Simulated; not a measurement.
# LaB2Ir3: pressure and energy above given cell against volume ratio

Results calculated with an electronic-structure code, not measured. Plane-wave density functional theory, PAW datasets, Gaussian smearing 0.05 eV: equation of state, the given zero-pressure cell scaled in volume with shape and atoms relaxed.

The cell before it is scaled or strained (space group P6/mmm, No. 191):
```
LaB2Ir3
1.0
      5.4975     0.0000     0.0000
     -2.7487     4.7609     0.0000
      0.0000     0.0000     3.1041
La B Ir
1 2 3
Direct
  0.00000 0.00000 0.00000
  0.33330 0.66670 0.00000
  0.66670 0.33330 0.00000
  0.50000 0.00000 0.50000
  0.50000 0.50000 0.50000
  0.00000 0.50000 0.50000
```

Settings of every row: functional RPBE; exact exchange fraction 0; fraction rule fixed; exchange screening 0 Å⁻¹; dispersion D4; spin treatment none; moment partition spheres; spin axis none; wave cutoff 420 eV; k mesh 6x6x8.

Atom hubbard u: 0 on all atoms.

Limits: no spin-orbit coupling, which matters for these elements.

| row | volume ratio | V (Å³/atom) | pressure (GPa) | energy above given cell (meV per atom) |
| --- | --- | --- | --- | --- |
| 1 | 0.96 | 12.999 | 11.22 | 18.32 |
| 2 | 0.98 | 13.27 | 5.32 | 4.4 |
| 3 | 1 | 13.541 | -0.01 | 0 |
| 4 | 1.02 | 13.812 | ? | ? |
| 5 | 1.04 | 14.082 | -8.99 | 15.8 |

Question: what pressure and energy above given cell should row 4 give?

Worked fit of pressure. Take u = (V_r/V)^(2/3) − 1 with V_r = 13.405 Å³ an atom, which is twice the finite (Eulerian) strain; such expansions in the strain, on which the Birch-Murnaghan equation of state is built, carry the rest volume and the bulk modulus. The shown rows have u = 0.02072, 0.00677, -0.00671, -0.03231. Least squares give pressure = 2.592 + 393.9 × u + 1095.1 × u² GPa; a straight line predicts inner rows, each left out in turn, worse (root mean square 0.48 against 0.022 GPa). The rows lie off it by 0.00, 0.01, -0.01, 0.00. The pressure vanishes at u = -0.0067, or V = 13.54 Å³ an atom, and there the bulk modulus with shape and atoms relaxed is B = −V dP/dV = (2/3)(1 + u) dP/du = 251 GPa. The withheld row has u = -0.01974, so the fit gives 2.592 + 393.9 × (-0.01974) + 1095.1 × (-0.01974)² = -4.76 GPa.

The calculation gave -4.76 GPa. The fit meets it to the printed digit.

Worked fit of energy above given cell. Take u = (V_r/V)^(2/3) − 1 with V_r = 13.405 Å³ an atom, which is twice the finite (Eulerian) strain; such expansions in the strain, on which the Birch-Murnaghan equation of state is built, carry the rest volume and the bulk modulus. The shown rows have u = 0.02072, 0.00677, -0.00671, -0.03231. Least squares give energy above given cell = 1.091 + 328.42 × u + 24258.1 × u² meV per atom; a straight line predicts inner rows, each left out in turn, worse (root mean square 11 against 0.053 meV per atom). The rows lie off it by 0.01, -0.03, 0.02, 0.00. Its lowest point lies at u = -0.0068, or V = 13.54 Å³ an atom, and the curvature there gives the bulk modulus with shape and atoms relaxed, B = (4/9)(1 + u)² E″(u)/V = 252 GPa. The withheld row has u = -0.01974, so the fit gives 1.091 + 328.42 × (-0.01974) + 24258.1 × (-0.01974)² = 4.06 meV per atom.

The calculation gave 4.11 meV per atom. The fit lies 0.05 meV per atom (1.2 % of the value, 0.27 % of the column's range) below it; its largest miss of a shown row is 0.03 meV per atom.

Cost: 5 of the runs behind this (inputs of 6 atoms) needed 3.6 to 4.7 s of wall time each (median 3.9 s), on 8 threads of Arm Neoverse V2. Launch command: `dft run input.yaml --threads 8 --pin off --max-ram 12288MiB --backend cpu --events-out ev --progress --plain --runs-dir out`. The hosts were shared, and the program was a development build.
